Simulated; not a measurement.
Elastic constants of NbRh at 6 GPa (stress–strain coefficients): input and output

Theory: DFT PBEsol, scalar-relativistic, plane waves, PAW.

Launched with:
```bash
dft run input.yaml --threads 1 --pin off --max-ram 3072MiB --backend cpu --events-out ev --progress --plain --runs-dir out
```

Input (bare energies are in eV):
```yaml
crystal:
  lattice:
    - [2.8051146019, 0.0, 0.0]
    - [0.0, 2.8051146019, 0.0]
    - [0.0, 0.0, 3.8096538969]
  atoms:
    - { symbol: Nb, position: [0.0, 0.0, 0.0] }
    - { symbol: Rh, position: [0.5, 0.5, 0.5] }
basis:
  ecutwfc: 420
kpoints:
  mp_grid: { grid: [14, 14, 12] }
hamiltonian:
  xc: pbesol
scf:
  occupations: { method: fermi_dirac, width: 0.15 }
output:
  forces: true
  stress: true
  eigenvalues: true
elastic:
  mode: relaxed_ion
  amplitude: 0.005
```

From the output:
```
--- Elastic constants: 4 strain directions × 4 members + reference (group order 16) ---
  dense FFT box of the reference and of every strained cell: 20×20×27
  strains applied: 11, 33, 23, 12; error gains: componentwise 1.00 (the most a stress slope's error grows in a printed constant), spectral 1.41 (1 for all six strains in a standard setting)
  C = ∂σ_k/∂η_j (tension-positive GPa; Voigt order 11 22 33 23 13 12):
       428.327    145.193    209.828      0.000      0.000     -0.000
       145.193    428.327    209.828      0.000      0.000     -0.000
       209.846    209.846    425.806      0.000      0.000     -0.000
         0.000      0.000      0.000    127.798      0.000      0.000
         0.000      0.000      0.000      0.000    127.798      0.000
        -0.000     -0.000     -0.000      0.000      0.000     34.489
  reference stress σ⁰ (GPa):     -6.004     -6.004     -6.006     -0.000     -0.000     -0.000
  C* (energy form; C + prestress term) asymmetry max|C*_kj − C*_jk| = 1.661e-2 GPa — a small one proves nothing (zero by symmetry where the batch's group is 432, −43m or m−3m); a large one is finite-difference/SCF noise where every solve ...
  moduli (Voigt/Reuss/Hill, GPa): K = 268.02/266.56/267.29   G = 105.86/80.64/93.25   E = 250.60   ν = 0.344
  mechanically stable: yes (min eigenvalue of sym C = 34.49 GPa)
  strain η (Voigt 11):  stress-route row diagonal C_11 = 428.33 GPa, energy-path curvature d²(F+E_count+ΔE)/dδ²/Ω₀ = 428.31 GPa
    cells at ±δ against ±2δ: C11 428.44 and 428.79 GPa, apart by 0.08 % of the column's largest entry
         δ    σ_11 (GPa) F (eV) n_scf n_hpsi n_pw
    -1.000e-2     -10.4901      -10835.0842996       9  171978    604   relax 0 steps, max|allowed force component| 6.31e-30 eV/Å
    -5.000e-3      -8.1960      -10835.0930307       4  130406    604   relax 0 steps, max|allowed force component| 1.97e-31 eV/Å
     5.000e-3      -3.9116      -10835.1042929       4  130430    606   relax 0 steps, max|allowed force component| 5.53e-29 eV/Å
     1.000e-2      -1.9143      -10835.1070133       7  142527    609   relax 0 steps, max|allowed force component| 6.31e-30 eV/Å
  strain η (Voigt 33):  stress-route row diagonal C_33 = 425.81 GPa, energy-path curvature d²(F+E_count+ΔE)/dδ²/Ω₀ = 425.82 GPa
    cells at ±δ against ±2δ: C23 209.87 and 210.00 GPa, apart by 0.03 % of the column's largest entry
         δ    σ_33 (GPa) F (eV) n_scf n_hpsi n_pw
    -1.000e-2     -10.3816      -10835.0843712       8   90104    604   relax 0 steps, max|allowed force component| 2.21e-29 eV/Å
    -5.000e-3      -8.1642      -10835.0930399       4   78250    604   relax 0 steps, max|allowed force component| 5.51e-29 eV/Å
     5.000e-3      -3.9058      -10835.1042956       5   78671    604   relax 0 steps, max|allowed force component| 5.42e-29 eV/Å
     1.000e-2      -1.8624      -10835.1069894       7   78096    607   relax 0 steps, max|allowed force component| 4.79e-29 eV/Å
  strain η (Voigt 23):  stress-route row diagonal C_44 = 127.80 GPa, energy-path curvature d²(F+E_count+ΔE)/dδ²/Ω₀ = 130.81 GPa
    cells at ±δ against ±2δ: C44 127.81 and 127.84 GPa, apart by 0.03 % of the column's largest entry
         δ    σ_23 (GPa) F (eV) n_scf n_hpsi n_pw
    -1.000e-2      -1.2784      -10835.0984409       8  280113    605   relax 0 steps, max|allowed force component| 1.55e-28 eV/Å
    -5.000e-3      -0.6390      -10835.0993601       3  189478    604   relax 0 steps, max|allowed force component| 0.00e0 eV/Å
     5.000e-3       0.6390      -10835.0993601       3  187155    604   relax 0 steps, max|allowed force component| 0.00e0 eV/Å
     1.000e-2       1.2784      -10835.0984409       6  198184    605   relax 0 steps, max|allowed force component| 1.10e-28 eV/Å
  strain η (Voigt 12):  stress-route row diagonal C_66 = 34.49 GPa, energy-path curvature d²(F+E_count+ΔE)/dδ²/Ω₀ = 37.47 GPa
    cells at ±δ against ±2δ: C66 34.51 and 34.56 GPa, apart by 0.15 % of the column's largest entry
         δ    σ_12 (GPa) F (eV) n_scf n_hpsi n_pw
    -1.000e-2      -0.3456      -10835.0993158       7  137489    604   relax 0 steps, max|allowed force component| 2.62e-29 eV/Å
    -5.000e-3      -0.1725      -10835.0995755       4  111241    604   relax 0 steps, max|allowed force component| 4.89e-29 eV/Å
     5.000e-3       0.1725      -10835.0995755       4  109709    604   relax 0 steps, max|allowed force component| 1.28e-29 eV/Å
     1.000e-2       0.3456      -10835.0993158       6  119006    604   relax 0 steps, max|allowed force component| 2.07e-28 eV/Å
```

It took 3.7 min on 1 thread of Arm Neoverse V1 (shared host), peak memory 0.61 GiB.

In a metal, frequencies and elastic constants depend on the k mesh and the smearing, soft modes and shear constants most. Other phases may be more stable at this pressure.